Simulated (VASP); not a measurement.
# GaP: relaxation by Newton steps on RPA forces

GaP, P1 (no. 1), 2 atoms in the cell. PBE, RPA forces; PAW potentials Ga_d_GW, P_GW (PBE set).

DAMP_NEWTON: 0.8.

## Input

INCAR:
```
ISMEAR   = 0              # smearing method
SIGMA    = 0.05           # smearing width, eV
EDIFF    = 1E-8           # SCF threshold, eV
PREC     = Accurate       # precision mode
LASPH    = True           # aspherical terms in the spheres
LREAL    = False          # projectors in reciprocal space
LCHARG   = False          # write CHGCAR
ENCUT    = 450            # plane-wave cutoff, eV
GGA      = PE             # functional
ALGO     = RPAR           # electronic algorithm
LRPAFORCE= True         
LFOCKSTD = True         
NOMEGA   = 8              # frequency points
ISIF     = 0              # what is computed and relaxed
PRECFOCK = Normal       
LWAVE    = False          # write WAVECAR
MAXMEM   = 3500         
DAMP_NEWTON= 0.8           
```

KPOINTS:
```
k-points
0
Gamma
  2 2 2
```

POSCAR.step1:
```
GaP
1.0
    0.0000000000      2.7252500000      2.7252500000
    2.7252500000      0.0000000000      2.7252500000
    2.7252500000      2.7252500000      0.0000000000
Ga P
1 1
Direct
    0.0157400000      0.0045280000      0.0066030000
    0.7279940000      0.7735060000      0.7539700000
```

Commands (each step's output is kept before the next begins):
```
cat potpaw_PBE.64/Ga_d_GW/POTCAR potpaw_PBE.64/P_GW/POTCAR > POTCAR
cp POSCAR.step1 POSCAR
mpirun -np 4 vasp_std > vasp.out
cp CONTCAR POSCAR
rm WAVECAR CHG
mpirun -np 4 vasp_std > vasp.out
cp CONTCAR POSCAR
rm WAVECAR CHG
mpirun -np 4 vasp_std > vasp.out
cp CONTCAR POSCAR
rm WAVECAR CHG
mpirun -np 4 vasp_std > vasp.out
```

## Result

Largest RPA force by step (eV/Å):

| Step | Force |
|---|---|
| 1 | 1.714 |
| 2 | 0.405 |
| 3 | 0.08 |
| 4 | 0.015 |

VASP 6.6.1 took 1120 s on 4 cores (Intel Xeon Platinum 8375C @ 2.90GHz (Ice Lake)), a shared host.
